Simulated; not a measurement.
Relaxed structure of C2H4 on the (110) surface of InP, one molecule per 49.1 Å² (the molecule's atoms stand last):

```xyz
18
Lattice="8.3348 0.0000 0.0000 0.0000 5.8936 0.0000 0.0000 0.0000 24.6206" Properties=species:S:1:pos:R:3 pbc="T T T"
In    2.0837    2.9468    8.0000
In    6.2511    2.9468    8.0000
P     4.1674    1.4734    8.0000
P     0.0000    1.4734    8.0000
In    4.1648    0.3247   10.2955
In    0.0113    0.3253   10.2963
P     6.2554    4.7359    9.9274
P     2.0877    4.7255    9.9541
In    6.2569    2.8825   11.6881
In    2.0895    2.9593   11.8262
P    -0.0098    1.6625   12.4843
P     4.1889    1.6612   12.4827
C     2.7694   -1.4169   14.1982
C     1.4237   -1.4116   14.1967
H     3.3357   -2.2070   14.6942
H     3.3432   -0.6098   13.7320
H     0.8595   -0.5987   13.7289
H     0.8494   -2.1969   14.6917
```

Method: DFT PBE+D3(BJ), scalar-relativistic, plane waves, PAW. Cutoff 420 eV; k points 2×3×1 on the computed 18-atom cell (Γ-centred); Gaussian smearing, width 0.05 eV; no spin polarisation. The cell repeats along c with a dipole correction in the vacuum.

The slab and the molecular layer are also computed alone at these places.

Question: How does the adsorption energy per molecule split into interaction and deformation?

Answer: E_ads = -0.558 eV: interaction of the rigid parts -0.591 eV, deformation of the slab +0.036 eV, deformation of the molecule with its lateral interactions -0.002 eV.

Question: How much charge moves across the plane at z = 13.11 Å, midway between slab and molecule?

Answer: About 0.04 electrons a cell move down to the slab; half the integral of |Δρ| is 0.27 e.

Wall time of the runs, where recorded: PBE+D3(BJ) cell relaxation (2 atoms), 3.2 s; PBE+D3(BJ) single point (3 runs, 6 to 18 atoms), 4.1 to 14 s each; PBE+D3(BJ) relaxation (4 runs, 6 to 18 atoms), 10 s to 9.6 min each. They ran on 4 threads of various Arm Neoverse and Intel Xeon processors. The times give a sense of scale, and aren't a controlled comparison. The hosts were shared with other jobs. The program was a development build.
